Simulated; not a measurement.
# Kick test of a cell of CrB

It was relaxed at this level from a cell as deposited in COD.

All numbers below come from an electronic-structure code, DFT PBE, scalar-relativistic, plane waves, PAW. Cutoff 420 eV; k points 16×16×16 on the computed 4-atom cell (Γ-centred); Gaussian smearing, width 0.10 eV; no spin polarisation.

The cell below (4 atoms, space group Cmcm (No. 63)) is relaxed within its symmetry.

```yaml
crystal:
  lattice:
    - [1.46244, -3.91810, 0.00000]
    - [1.46244, 3.91810, 0.00000]
    - [0.00000, 0.00000, 2.91429]
  atoms:
    - { symbol: Cr, position: [0.85473, 0.14527, 0.75000] }
    - { symbol: Cr, position: [0.14527, 0.85473, 0.25000] }
    - { symbol: B, position: [0.56457, 0.43543, 0.75000] }
    - { symbol: B, position: [0.43543, 0.56457, 0.25000] }
```

For the test a repeat of it with 8 atoms (edges 2.91, 4.18, 5.85 Å) was strained at random (σ = 1.5 % a component), the atoms were moved at random (σ = 0.05 Å), and all was relaxed again on a coarse 8×6×4 mesh (in the run’s order of axes) with 0.20 eV smearing, with no symmetry imposed.

Trial moments died out on the coarse mesh, so the last step has no spin; another magnetic start might hold.

Question: Is the structure stable against such a distortion?

Answer: It returns, within 1 meV/atom of the unmoved cell on that mesh and with the same symmetry when read at 0.1 Å. So it is stable against the distortions that fit this cell and that this random move excites. Modes that don't fit the cell aren't tested.

Wall-clock times with 4 to 8 atoms in the input, where recorded: PBE single point (2 runs), 20 to 30 s each; PBE cell relaxation (2 runs), 5.2 to 5.6 min each. They ran on one thread of Intel Xeon at 2.5 GHz (Skylake/Cascade Lake). Launch command: `dft run input.yaml --threads 1 --pin off --max-ram 2560MiB --backend cpu --events-out ev --progress --plain --runs-dir out`. Each time covers all that its run computed. The hosts were shared, and the program was a development build.
